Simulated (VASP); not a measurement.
The system is C3N4.

```
N C
1.0
     3.45676    0.00000    0.00000
     0.00000    3.45676    0.00000
     0.00000    0.00000    3.45676
N C
4 3
Direct
  0.75431 0.24569 0.24569
  0.24569 0.75431 0.24569
  0.75431 0.75431 0.75431
  0.24569 0.24569 0.75431
  0.00000 0.50000 0.00000
  0.50000 0.00000 0.00000
  0.00000 0.00000 0.50000
```

The cell comes from a database or a generator and needn't be the stable form of this composition.

```yaml
Program: VASP 6.6.1
Task: single point
Functional: PBE
Potentials_or_basis: VASP PAW PBE potentials, release 64 (N, C)
Cutoff: 520 eV
k_mesh: 8 × 8 × 8
Occupations: fermi-dirac, width 0.05 eV
Spin: no spin polarisation
```

On this cell: pressure -0.2 GPa; largest force under 0.003 eV/Å; band gap on the k mesh 2.50 eV, direct.

The same run follows on a disturbed copy (atoms moved at random, drawn with an rms of 0.05 Å):

```
N C
1.0
     3.45676    0.00000    0.00000
     0.00000    3.45676    0.00000
     0.00000    0.00000    3.45676
N C
4 3
Direct
  0.74536 0.23093 0.23709
  0.23413 0.75687 0.24881
  0.74137 0.74476 0.76485
  0.25081 0.26073 0.75220
  0.99932 0.48824 0.99616
  0.50165 0.99214 0.99863
  0.00431 0.99949 0.50450
```

What changes?

The energy moves by +40.4 meV/atom; pressure 1.2 GPa; largest force 2.525 eV/Å; band gap on the k mesh 2.15 eV, direct.

Forces on the atoms (eV/Å):
```
N    1.280  1.185  1.167
N    0.922 -0.456 -0.495
N    1.776  0.344 -1.762
N   -0.673 -2.182 -0.437
C   -1.150  1.206  1.215
C   -0.749  0.152  0.934
C   -1.406 -0.250 -0.623
```

Stress tensor (GPa, compression positive):
```
-1.00 -4.31  0.95
-4.31  0.39  3.01
 0.95  3.01  4.06
```

A k mesh can miss the band edges.

Of two timed runs behind this (PBE single point; inputs of 7 atoms), the shorter took 22 s of wall time and the longer 2.6 min, on one MPI rank of AMD EPYC 9R45 (Zen 5). Launch command: `mpirun -np 1 vasp_std > vasp.out`. The hosts were shared, so the times are rough.
